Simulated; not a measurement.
Relax this structure to zero stress and force, keeping its symmetry:

```cif
data_structure
_symmetry_space_group_name_H-M 'I4/mmm'
_symmetry_Int_Tables_number 139
_cell_length_a 4.0782
_cell_length_b 4.0782
_cell_length_c 9.9870
_cell_angle_alpha 90.000
_cell_angle_beta 90.000
_cell_angle_gamma 90.000
_cell_volume 166.10
loop_
_atom_site_label
_atom_site_type_symbol
_atom_site_symmetry_multiplicity
_atom_site_Wyckoff_symbol
_atom_site_fract_x
_atom_site_fract_y
_atom_site_fract_z
_atom_site_occupancy
Y1 Y 2 a 0.00000 0.00000 0.00000 1
Si1 Si 4 e 0.00000 0.00000 0.37858 1
Ir1 Ir 4 d 0.00000 0.50000 0.25000 1
```

These are results of DFT PBE+D3(BJ), scalar-relativistic, plane waves, PAW, not measurements.

Plane waves to 420 eV, a k mesh through Γ of 12×12×12 on the computed 5-atom cell and Gaussian smearing (0.10 eV); no spin polarisation.

Problem. What does it relax to?

Solution. The volume decreases by 0.48 Å³/atom to 16.13 Å³/atom, and the energy falls by 8.1 meV/atom. Final structure:
```
CELL_PARAMETERS angstrom
-2.02034 2.02034 4.93906
2.02034 -2.02034 4.93906
2.02034 2.02034 -4.93906
ATOMIC_POSITIONS crystal
Y 0.00000 0.00000 0.00000
Si 0.37962 0.37962 0.00000
Si 0.62038 0.62038 0.00000
Ir 0.75000 0.25000 0.50000
Ir 0.25000 0.75000 0.50000
```

Spin–orbit coupling is left out, which can shift energies with elements as heavy as these.

Cost: 1 run of about 2.9 core-minutes, on Arm Neoverse V1 (shared hosts).